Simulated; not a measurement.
**Ga3Pt2 under pressure: fit and missing row**

Ga3Pt2, P-3m1, a = 4.238 Å, c = 5.260 Å. The structure is a COD entry; whether it is the stable form wasn't checked. The program: r2SCAN, PAW, 500 eV, Γ-centred 12×12×8 mesh on 5 atoms, Gaussian smearing 0.10 eV; no spin polarisation. Cell and atoms are relaxed at each pressure, and no other structure is tried, so the rows at high pressure may lie past a change of phase.

```
V (Å³/atom) P (GPa)
          ?    30.02
     15.109    14.98
     15.621     7.97
     16.060     2.99
     16.364     0.01
     16.715    -3.01
```

Take V0 = 16.364 Å³/atom, count pressures from its P0 = 0.01 GPa, fit the third-order Birch–Murnaghan form to the other rows, and predict the missing volume.

With the Eulerian strain f = ½[(V0/V)^(2/3) − 1] and y = (P − P0)/[3f(1 + 2f)^(5/2)], the form is the line y = B0 + 1.5 B0 (B0′ − 4) f. Rows (f, y): 0.02732, 159.9; 0.01573, 156.1; 0.00629, 153.1; -0.00702, 148.6. Means f = 0.01058, y = 154.43; Σ(Δf)² = 0.0006349, ΣΔfΔy = 0.2085; the slope is their ratio. y = 151.0 + 328.4 f GPa, so B0 = 151.0 GPa and B0′ = 4 + 2 × (328.4)/(3 × 151.0) = 5.45. P = 30.02 GPa is met at f = 0.04777 (y = 166.69), so V = V0 (1 + 2f)^(−3/2) = 14.271 Å³/atom. The run gave 14.266 Å³/atom, so the fit is 0.005 Å³/atom too high, a small miss on the scale of the series. The form still works here, 84 % of the fitted range beyond its end.

Spin–orbit coupling is left out, which can shift energies with elements as heavy as these.

Run times: 6 of the runs behind this (inputs of 5 atoms) took 4.3 to 8.1 min of wall time each (median 5 min), on one thread of Arm Neoverse V1. Among them: r2SCAN cell relaxation, 8.1 min. Launch command: `dft run input.yaml --threads 1 --pin off --max-ram 2560MiB --backend cpu --events-out ev --progress --plain --runs-dir out`. The hosts were shared with other jobs. The program was a development build.
